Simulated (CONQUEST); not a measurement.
Crystal: Ta3Au.

```
Au Ta
1.0
     5.22000    0.00000    0.00000
     0.00000    5.22000    0.00000
     0.00000    0.00000    5.22000
Au Ta
2 6
Cartesian
  2.6100 2.6100 2.6100
  0.0000 0.0000 0.0000
  1.3050 2.6100 0.0000
  3.9150 2.6100 0.0000
  0.0000 1.3050 2.6100
  2.6100 0.0000 1.3050
  0.0000 3.9150 2.6100
  2.6100 0.0000 3.9150
```

| Property | Result |
| --- | --- |
| Program | CONQUEST 1.3 |
| Task | single point |
| Functional | PBE |
| Potentials or basis | PseudoDojo NC PBE, DZP, grid cutoff 120 Ha |
| k mesh | 5 × 5 × 5 |
| Occupations | fermi-dirac, width 0.05 eV |
| Spin | no spin polarisation |

On this cell: pressure 3.2 GPa; largest force zero by symmetry; band gap on the k mesh none (metal or under the smearing width).

The same run follows on a disturbed copy (atoms moved at random, drawn with an rms of 0.05 Å):

```
Au Ta
1.0
     5.22000    0.00000    0.00000
     0.00000    5.22000    0.00000
     0.00000    0.00000    5.22000
Au Ta
2 6
Direct
  0.50203 0.49402 0.49513
  0.99499 0.99764 0.00549
  0.25250 0.49245 0.01091
  0.75407 0.48950 0.99279
  0.99582 0.24308 0.49953
  0.49294 0.99957 0.25386
  0.99619 0.75292 0.50346
  0.50900 0.00015 0.73947
```

Q: What changes?

A: The energy (extrapolated to zero smearing) moves by +16.4 meV/atom; pressure 3.8 GPa; largest force 1.490 eV/Å; band gap on the k mesh none (metal or under the smearing width).

Forces on the atoms (eV/Å):
```
Au  -0.196  0.338  0.303
Au   0.320 -0.340 -0.232
Ta  -0.011  0.247 -0.529
Ta  -0.240  0.355  0.137
Ta   0.274  0.791  0.123
Ta   0.137 -0.272 -1.226
Ta   0.190 -0.908  0.020
Ta  -0.486 -0.224  1.391
```

Stress tensor (GPa, compression positive):
```
 2.72 -0.19  1.48
-0.19  4.38  0.11
 1.48  0.11  4.38
```

Caveats: the basis of atomic orbitals isn't converged, which shifts pressures, moduli and gaps.

Of two timed runs behind this (PBE single point), the shorter took 3.2 min of wall time and the longer 4.6 min, on one thread of Intel Xeon Platinum 8488C (Sapphire Rapids). Launch command: `OMP_NUM_THREADS=1 Conquest`. The hosts were shared with other jobs, which can slow a run.
